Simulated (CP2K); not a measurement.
SnP:

```
CELL_PARAMETERS angstrom
4.07270 0.00000 0.00000
0.45082 4.04767 0.00000
-2.26176 -2.02384 2.71577
ATOMIC_POSITIONS crystal
Sn 0.00061 0.00061 0.00000
P 0.57139 0.57139 0.00000
```

The cell comes from a database or a generator and needn't be the stable form of this composition.

The cell isn't the ideal one: the cell as VASP's run set it.

Base run:

```yaml
Program: CP2K 2026.2
Functional: RPBE
Dispersion: D3(BJ)
Potentials_or_basis: POTENTIAL_UZH Sn GTH-PBE-q4, P GTH-PBE-q5; TZVP-MOLOPT-PBE-GTH basis
Density_cutoff: 6123 eV
k_mesh: 10 × 10 × 10
Occupations: gaussian, width 0.05 eV
Spin: no spin polarisation
```

Its results: band gap on the k mesh none (metal or under the smearing width); pressure -13.1 GPa; largest force 0.210 eV/Å.

The run is repeated on the same cell with these changes: functional from RPBE to PBE; dispersion from D3(BJ) to none. What comes out?

Band gap on the k mesh none (metal or under the smearing width); pressure 2.9 GPa; largest force 0.145 eV/Å.

Several settings changed at once, so the effect can't be laid on one alone.

Caveats: the basis of atomic orbitals isn't converged, which shifts pressures, moduli and gaps; the potentials were made for another functional, which shifts forces and pressure (some runs); pairwise dispersion overbinds metals, which lowers pressure and volume (some runs).

Wall time of the runs with 2 atoms in the input: RPBE+D3(BJ) single point, 31 s; PBE single point, 32 s. They ran on one thread of Arm Neoverse V1. Launch command: `OMP_NUM_THREADS=1 cp2k.psmp -i snp_scf.inp -o snp_scf.out`. Each time covers all that its run computed. The hosts were shared with other jobs, which can slow a run.
